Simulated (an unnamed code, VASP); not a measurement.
# Two plane-wave programs on AgBr

```
Ag Br
1.0
     0.00000    2.87015    2.87015
     2.87015    0.00000    2.87015
     2.87015    2.87015    0.00000
Ag Br
1 1
Direct
  0.00000 0.00000 0.00000
  0.50000 0.50000 0.50000
```

Alike in both runs: task optical spectrum; functional LDA; k mesh 6 × 6 × 6; occupations tetrahedron; spin-orbit coupling, no magnetisation; Hubbard terms Ag d U = 5.3 eV, J = 1.0 eV.

|  | VASP | unnamed code |
| --- | --- | --- |
| version | VASP 6.6.1 | unnamed code |
| potentials or method | VASP PAW LDA potentials, release 64 (Ag, Br) | unnamed-code PAW |
| plane-wave cutoff (eV) | 520 | 420 |
| valence electrons in the cell | 18 | 26 |

The unnamed code gave:

```
gap on the k mesh at the Fermi level (eV) : 0.87
least direct gap on the mesh (eV)         : 2.15
```

What did VASP give for the same quantities?

gap on the k mesh at the Fermi level (eV): 0.99; least direct gap on the mesh (eV): 2.27.

The programs project onto different local orbitals, so the same U acts differently. The two sets of potentials don't hold the same shells in valence.

Caveats: spectra need much finer meshes, so this one isn't converged; independent-particle spectra lack excitons.

Time and hardware:

- unnamed code: 36 s of wall time on 2 threads of an Arm Neoverse V1, started by `dft run input.yaml --threads 2 --pin off --max-ram 5632MiB --backend cpu --events-out ev --progress --plain --runs-dir out`.

Each time is that of a single run on a shared host, so it is rough. A time includes anything else that the run computed. The unnamed code was a development build. These times show the scale of the cost.
